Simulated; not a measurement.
Crystal: InAs.

```
In As
1.0
     0.00000    3.01800    3.01800
     3.01800    0.00000    3.01800
     3.01800    3.01800    0.00000
In As
1 1
Direct
  0.00000 0.00000 0.00000
  0.75000 0.75000 0.75000
```

Base run:

| Property | Result |
| --- | --- |
| Program | unnamed code |
| Functional | r2SCAN |
| Potentials or basis | all-electron LAPW, scalar-relativistic |
| Cutoff | 283 eV (chosen from the basis error) |
| Basis error allowed | 0.001 eV/atom |
| k mesh | 8 × 8 × 8 |
| Occupations | fermi-dirac, width 0.05 eV |
| Spin | no spin polarisation |

Its results: pressure 2.3 GPa.

Q: The run is repeated on the same cell with these changes: functional from r2SCAN to BLYP. What comes out?

A: Pressure 7.5 GPa.

Time and hardware: of two timed runs behind this (inputs of 2 atoms), the shorter needed 24 s of wall time and the longer 31 s, on one thread of Arm Neoverse V1. The hosts were shared with other jobs. The program was a development build.
